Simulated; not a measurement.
Runs of the program on Al2O3. Symmetry: R-3, No. 148, trigonal system. Conventional cell: a = 4.798 Å, b = 4.798 Å, c = 13.388 Å, α = 90.00°, β = 90.00°, γ = 120.00°. Al (site symmetry 3) is surrounded by 6 O at 1.83 to 2.00 Å. Al (site symmetry -3) has 6 O at 1.92 Å as nearest neighbours. Around Al (site symmetry -3) lie 6 O at 1.91 Å. Around O (site symmetry 1) lie 4 Al at 1.83 to 2.00 Å. Measurements of this composition are mostly on another form, of space group No. 167.

```csv
task,level,cell,k mesh,cutoff (eV),gap on the mesh (eV),pressure (GPa),relaxed volume (Å³/atom),largest force (eV/Å)
relaxation of cell and atoms,RPBE,relaxed,7 × 7 × 7,420,(b),0.0,9.43,-
single point,PBE,as given,5 × 5 × 5,420,6.07,(a),-,0.25
single point,PBE,as given,7 × 7 × 7,350,6.06,7.6,-,0.21
relaxation of cell and atoms,r2SCAN+D3(BJ),relaxed,7 × 7 × 7,500,(c),0.0,8.84,-
```

Alike in all rows: potentials or basis built-in PAW; no spin polarisation; smearing fermi-dirac 0.05 eV.

Q: Estimate the missing entries.

A: (a) 8.0; (b) 5.53; (c) 7.00.

Caveats: odd divisions of the mesh miss points on the zone boundary, where band edges often lie, so the gap on the mesh can be too wide; the plane-wave basis is chosen anew once the cell has moved, so the energies of steps on either side of that aren't comparable (some runs); the PAW data sets come from PBE, with cores solved anew for the run's functional, which leaves a small shift of forces and pressure (some runs); the pressure holds a Pulay correction of +8.2 GPa for the finite cutoff (some runs); the cutoff lies under the one recommended for these potentials (some runs); the dispersion damping was fitted for another functional or another form of the correction (some runs).

A k mesh can miss the band edges.

Wall time of the runs with 10 atoms in the input: PBE single point (2 runs), 1.4 to 2.5 s each; RPBE cell relaxation, 38 s; r2SCAN+D3(BJ) cell relaxation, 41 s. They ran on 4 threads of Arm Neoverse V1. Launch command: `dft run input.yaml --threads 4 --pin off --max-ram 11264MiB --backend cpu --events-out ev --progress --plain --runs-dir out`. This isn't a like-for-like benchmark. The hosts were shared, so the times are rough. The program was a development build.
